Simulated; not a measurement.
SiO2:

```xyz
9
Lattice="3.9756 2.2953 2.6165 -3.9756 2.2953 2.6165 0.0000 -4.5906 2.6165" Properties=species:S:1:pos:R:3 pbc="T T T"
Si   -0.8574   -1.4851    3.9248
Si   -0.8574    1.4851    3.9248
Si    1.7148    0.0000    3.9248
O    -1.3237    2.2953    2.6165
O     2.6496   -0.0013    2.6165
O    -1.3259   -2.2940    2.6165
O     0.7574    1.3118    3.9248
O     0.7574   -1.3118    3.9248
O    -1.5148    0.0000    3.9248
```

The cell comes from a database or a generator and needn't be the stable form of this composition.

* Program: an electronic-structure code
* Task: relaxation of cell and atoms
* Functional: PBE
* Dispersion: D3(BJ)
* Potentials or basis: built-in PAW
* Cutoff: 420 eV (not typed: the program's choice for these potentials)
* k mesh: 5 × 5 × 5
* Occupations: fermi-dirac, width 0.05 eV
* Spin: no spin polarisation

At the start: volume 15.92 Å³/atom.

Q: How do energy, volume and symmetry change on relaxing?

A: It ends after 9 steps and the volume is 16.03 Å³/atom (+0.7 %); space group R32 (No. 155, to 0.05 Å).

The path:
```
step  energy change (eV)  largest force (eV/Å)  volume (Å³)
   1              0.0000                0.4248       143.26
   2             -0.0160                0.2829       144.23
   3             -0.0243                0.0766       145.23
   4             -0.0291                0.0782       144.28
   5             -0.0295                0.0120       144.22
   6             -0.0295                0.0004       144.24
   7             -0.0327                0.0005       144.24
   8             -0.0326                0.0004       144.30
   9             -0.0327                0.0004       144.30
```

Final structure:
```
Si O
1.0
     3.97679    2.29600    2.63396
    -3.97679    2.29600    2.63396
     0.00000   -4.59200    2.63396
Si O
3 6
Cartesian
  -0.8595 -1.4887 3.9509
  -0.8595 1.4887 3.9509
  1.7190 0.0000 3.9509
  -1.3480 2.2960 2.6340
  2.6624 0.0194 2.6340
  -1.3144 -2.3154 2.6340
  0.7677 1.3297 3.9509
  0.7677 -1.3297 3.9509
  -1.5354 0.0000 3.9509
```

Caveat: the plane-wave basis is chosen anew once the cell has moved, so the energies of steps on either side of that aren't comparable; the pressure holds a Pulay correction of +0.5 GPa for the finite cutoff.

Cost: the PBE+D3(BJ) cell relaxation behind this (9 atoms in its input) took 24 s (wall time) on 4 threads of Arm Neoverse V1, with a peak memory of 0.45 GiB. Launch command: `dft run input.yaml --threads 4 --pin off --max-ram 11264MiB --backend cpu --events-out ev --progress --plain --runs-dir out`. The host was shared, and the program was a development build.
